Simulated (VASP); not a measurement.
The system is PbAu2.

```
CELL_PARAMETERS angstrom
0.00000 3.96350 3.96350
3.96350 0.00000 3.96350
3.96350 3.96350 0.00000
ATOMIC_POSITIONS crystal
Pb 0.75000 0.75000 0.75000
Pb 0.50000 0.50000 0.50000
Au 0.12500 0.62500 0.12500
Au 0.12500 0.12500 0.62500
Au 0.62500 0.12500 0.12500
Au 0.12500 0.12500 0.12500
```

```yaml
Program: VASP 6.6.1
Task: relaxation of cell and atoms
Functional: PBE
Potentials_or_basis: VASP PAW PBE potentials, release 64 (Pb, Au)
Cutoff: 580 eV
k_mesh: 6 × 6 × 6
Occupations: fermi-dirac, width 0.05 eV
Spin: no spin polarisation
```

At the start: pressure 6.7 GPa; volume 20.75 Å³/atom.

Q: How do energy, volume and symmetry change on relaxing?

A: Over 3 steps the energy falls by 27.1 meV/atom and the volume is 22.15 Å³/atom (+6.7 %); space group Fd-3m (No. 227, to 0.05 Å).

Step by step:
| step | energy change (eV) | largest force (eV/Å) | pressure (GPa) | volume (Å³) |
| --- | --- | --- | --- | --- |
| 1 | 0.0000 | 0.0000 | 6.72 | 124.53 |
| 2 | -0.0474 | 0.0000 | -4.31 | 140.90 |
| 3 | -0.1627 | 0.0000 | -0.03 | 132.92 |

Final structure:
```
CELL_PARAMETERS angstrom
0.00000 4.05056 4.05056
4.05056 0.00000 4.05056
4.05056 4.05056 0.00000
ATOMIC_POSITIONS crystal
Pb 0.75000 0.75000 0.75000
Pb 0.50000 0.50000 0.50000
Au 0.12500 0.62500 0.12500
Au 0.12500 0.12500 0.62500
Au 0.62500 0.12500 0.12500
Au 0.12500 0.12500 0.12500
```

The PBE cell relaxation behind this (6 atoms in its input) needed 4.7 min on one MPI rank of Intel Xeon Platinum 8259CL (Skylake/Cascade Lake). Launch command: `mpirun -np 1 vasp_std > vasp.out`. The host was shared, so the time is rough.
